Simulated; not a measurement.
## Competing spin states in K$_{2}$NiO$_{2}$

```xyz
10
Lattice="-3.9528 3.9528 12.8384 1.9764 -1.9764 6.4192 1.9764 1.9764 -6.4192" Properties=species:S:1:pos:R:3 pbc="T T T"
K     0.0000    0.0000    8.4400
K     0.0000    0.0000    4.3984
Ni    0.0000    0.0000    0.0000
O     0.0000    0.0000   11.1514
O     0.0000    0.0000    1.6870
K    -1.9764    1.9764   14.8592
K    -1.9764    1.9764   10.8176
Ni   -1.9764    1.9764    6.4192
O    -1.9764    1.9764   17.5706
O    -1.9764    1.9764    8.1062
```

All energies were calculated with an electronic-structure code (r2SCAN; 500 eV; 4×8×8 Γ-centred mesh; fermi-dirac occupations of width 0.050 eV). The atoms are fixed and numbered as listed; spin is collinear, without spin-orbit coupling.

Different starts of the self-consistent cycle ended in different solutions. Their moments in μB:

| state | Ni3 | Ni8 | other atoms together | size of the net moment a cell |
| --- | --- | --- | --- | --- |
| A | 1.28 | 1.28 | 1.17 | 4.00 |
| B | 1.29 | -1.29 | 0.00 | 0.00 |
| C | 0.00 | 0.00 | 0.00 | 0.00 |

Site moments are taken in small spheres that don't touch (radius about 0.4 of the atom's shortest bond), so those of the magnetic atoms read low, and they needn't add up to the net moment. State C was run without spin polarisation.

Which state has the lowest energy at zero smearing, and how far up are the others?

State B (antiparallel, compensated) is lowest; A (parallel moments) lies 1.1 meV above it, C (without moments) lies 233 meV above it, all counted an atom of the cell.

Which states have a gap on the mesh, and what pressure does each exert on this cell?

A: gap 1.60 eV, -0.6 GPa; B: gap 1.83 eV, -0.6 GPa; C: no gap, -0.9 GPa (positive in compression).

Compare the parallel order A with the antiparallel order B.

Between A and B the moments keep their size (1.28 against 1.29 μB in the mean), so the difference mostly measures the exchange between the flipped sites: the antiparallel order gains 5 meV for each Ni atom. The nearest flipped pair stands 3.95 Å apart. No flipped pair shares an anion, so the coupling runs over more than one atom.

How much does the cell gain by forming moments?

233 meV an atom of the cell, or 1165 meV for each Ni atom, against state C, which has none. A run without spin would miss this and give wrong energies and forces. That state isn't the paramagnet, which keeps its moments, so this is no ordering energy.

The cell is that of a Crystallography Open Database entry, unchanged but doubled along one cell vector so that moments can oppose.

Caveats: only orders that fit this cell and collinear spins were tried, so the true order may need a larger cell or canted moments; atoms and cell are not relaxed, and each state would relax in its own way; semilocal functionals without U often misplace the states of 3d oxides, halides and chalcogenides; the k mesh is coarse, so differences of a few meV are uncertain where a state is a metal; one start a pattern, so a lower state of the same pattern may exist.
